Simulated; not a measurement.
TiGeSb, DFT, PBE, PAW with the program's default frozen-core files, scalar-relativistic, on 2 threads of Arm Neoverse V1 (shared host).

Command: `dft run input.yaml --threads 2 --pin off --max-ram 5120MiB --backend cpu --events-out ev --progress --plain --runs-dir out`

```yaml
crystal:
  lattice:
    - [3.7022, 0.0, 0.0]
    - [0.0, 3.7022, 0.0]
    - [0.0, 0.0, 8.2137]
  atoms:
    - { symbol: Ti, position: [0.5, 0.0, 0.24875] }
    - { symbol: Ti, position: [0.0, 0.5, 0.75125] }
    - { symbol: Ge, position: [0.0, 0.0, 0.0] }
    - { symbol: Ge, position: [0.5, 0.5, 0.0] }
    - { symbol: Sb, position: [0.5, 0.0, 0.61556] }
    - { symbol: Sb, position: [0.0, 0.5, 0.38444] }
kpoints:
  mp_grid: { grid: [9, 9, 4] }
scf:
  occupations: { method: fermi_dirac, width: 0.05 }
hamiltonian:
  xc: pbe
  pseudopotentials: { kind: paw }
output:
  forces: true
  stress: true
  eigenvalues: true
relax:
  f_tol: 0.005
  max_steps: 50
  cell: {}
```

How large is the problem that the program sets up?

45 irreducible k-points, 2219 plane waves at Γ, 50 bands.

About how long does it take, and how much memory?

47 s of wall time for 37 SCF iterations over 4 geometries, with a peak of 0.55 GiB. Times on shared machines scatter by tens of per cent.
